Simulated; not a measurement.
Relaxed bulk ZnSe:

```cif
data_structure
_symmetry_space_group_name_H-M 'F-43m'
_symmetry_Int_Tables_number 216
_cell_length_a 5.6659
_cell_length_b 5.6659
_cell_length_c 5.6659
_cell_angle_alpha 90.000
_cell_angle_beta 90.000
_cell_angle_gamma 90.000
_cell_volume 181.89
loop_
_atom_site_label
_atom_site_type_symbol
_atom_site_symmetry_multiplicity
_atom_site_Wyckoff_symbol
_atom_site_fract_x
_atom_site_fract_y
_atom_site_fract_z
_atom_site_occupancy
Zn1 Zn 4 a 0.00000 0.00000 0.00000 1
Se1 Se 4 c 0.25000 0.25000 0.25000 1
```

Miller indices refer to the conventional cell of F-43m (No. 216), a = 5.666 Å, b = 5.666 Å, c = 5.666 Å, α = 90.00°, β = 90.00°, γ = 90.00°. The bulk's gap is 1.87 eV.

All numbers below come from DFT r2SCAN, scalar-relativistic, plane waves, PAW. Cutoff 500 eV, Gaussian smearing of 0.05 eV, no spin polarisation. A dipole correction acts along the normal.

The slab isn't stoichiometric, so its surface energy depends on the chemical potentials; it is given with the excess atoms taken from the element's standard state, a limit at which the compound may itself be unstable, so the figure can be too low. This cut of an insulator is polar or leaves open shells, so the slab is metallic here; real surfaces compensate by reconstruction or adsorbates.

A relaxed slab with low-index faces, about a nanometre thick, has these properties:

```json
{
  "Surface energy with the excess atoms taken from the elements": "1.87 J/m²",
  "Gap of the slab on the mesh": "none (metal or semimetal)",
  "Work function": "4.50 eV"
}
```

**Question.** Which low-index plane was cut, and which atoms end it?

**Answer.** The (100) plane, with Zn in the top plane and Zn in the bottom one as cut, before relaxation. The planes from bottom to top: Zn, Se, Zn, Se, Zn, Se, Zn.

Spin polarisation was left out, and a magnetic state may lie lower.

Timing: 5 of the runs behind this (inputs of 2 to 7 atoms) took 5.8 s to 4.9 min of wall time each (median 21 s), on 1 to 2 threads of Intel Xeon 6975P-C (Granite Rapids) or Intel Xeon at 2.7 GHz (where recorded). Of these: r2SCAN cell relaxation (2 atoms), 5.8 s on 2 threads; r2SCAN single point (7 atoms), 96 s on one thread; r2SCAN relaxation (7 atoms), 4.9 min on one thread. This isn't a like-for-like benchmark. Some hosts were shared with other jobs. The program was a development build.
